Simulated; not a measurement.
A run of the program:

Contents of input.yaml:

```yaml
crystal:
  lattice:
    - [1.51955, 0.8773126015, 6.1966666667]
    - [-1.51955, 0.8773126015, 6.1966666667]
    - [0.0, -1.7546252031, 6.1966666667]
  atoms:
    - { symbol: Ag, position: [0.0, 0.0, 0.0] }
    - { symbol: Fe, position: [0.5, 0.5, 0.5], spin: 3.0, spin_axis: [0.0, 0.0, 3.0] }
    - { symbol: O, position: [0.8888, 0.8888, 0.8888] }
    - { symbol: O, position: [0.1112, 0.1112, 0.1112] }
hamiltonian:
  xc: pbesol
  pseudopotentials: { kind: paw_fr }
magnetization:
  noncollinear: true
  spin_orbit: true
kpoints:
  mp_grid: { grid: [7, 7, 7] }
  band_path:
    path:
      - [[0.0, 0.0, 0.0], [0.5, 0.0, 0.0], [0.5, 0.1800295817, -0.1800295817]]
      - [[0.8199704183, 0.5, 0.1800295817], [0.5, 0.5, 0.5], [0.0, 0.0, 0.0], [0.3400147908, 0.0, -0.3400147908]]
      - [[0.6599852092, 0.3400147908, 0.0], [0.5, 0.5, 0.0], [0.6599852092, 0.6599852092, 0.1800295817], [0.5, 0.5, 0.5]]
      - [[0.5, 0.0, 0.0], [0.8199704183, 0.3400147908, 0.3400147908]]
    npoints: 14
scf:
  occupations: { method: fermi_dirac, width: 0.05 }
  n_extra_bands: 10
output:
  forces: true
  stress: true
  eigenvalues: true
  fatbands: true
```

Potentials or basis: built-in PAW.

Launch:

```bash
$ dft run input.yaml --threads 2 --pin off --max-ram 5632MiB --backend cpu --events-out ev --progress --plain --runs-dir out
```

Hardware: 2 threads of Intel(R) Xeon(R) Platinum 8488C (Sapphire Rapids) (shared host).

**Question.** Estimate the wall time of this run.

**Answer.** It took 57 s on 2 threads of Intel(R) Xeon(R) Platinum 8488C (Sapphire Rapids), with other jobs on the host, peak memory 0.74 GiB. Counts: scf iterations 22, plane waves 951, k points 44, bands 57.
